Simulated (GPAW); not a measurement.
The system is Zn.

```
Zn
1.0
     0.00000    1.96478    1.96478
     1.96478    0.00000    1.96478
     1.96478    1.96478    0.00000
Zn
1
Direct
  0.00000 0.00000 0.00000
```

This isn't the form of Zn at room conditions, which is hcp.

| Item | Value |
| --- | --- |
| Program | GPAW 26.7.0 |
| Task | relaxation of cell and atoms |
| Functional | PBEsol |
| Dispersion | D3(BJ)+ATM |
| Potentials or basis | PAW data sets generated in the run's folder for this functional |
| Cutoff | 600 eV |
| Basis | pw |
| k mesh | 12 × 12 × 12 |
| Occupations | fermi-dirac, width 0.05 eV |
| Spin | no spin polarisation |

At the start: pressure -8.5 GPa; volume 15.17 Å³/atom.

Problem. How do energy, volume and symmetry change on relaxing?

Solution. Over 5 steps the energy falls by 48.8 meV/atom and the volume is 13.54 Å³/atom (-10.7 %); space group Fm-3m (No. 225, to 0.05 Å).

Step by step:
```tsv
step	energy change (eV)	largest force (eV/Å)	pressure (GPa)	volume (Å³)
1	0.0000	0.0000	-8.48	15.17
2	-0.0241	0.0000	-6.46	14.66
3	-0.0476	0.0000	1.83	13.31
4	-0.0488	0.0000	-0.26	13.58
5	-0.0488	0.0000	-0.01	13.54
```

Final structure:
```
Zn
1.0
     0.00000    1.89186    1.89186
     1.89186    0.00000    1.89186
     1.89186    1.89186    0.00000
Zn
1
Direct
  0.00000 0.00000 0.00000
```

Caveat: the real-space grid changes only in steps as the cell moves; pairwise dispersion overbinds metals, which lowers pressure and volume.

Run time: the GPAW run behind this took 45 s of wall time on one thread of Arm Neoverse V1. The host was shared with other jobs, which can slow a run.
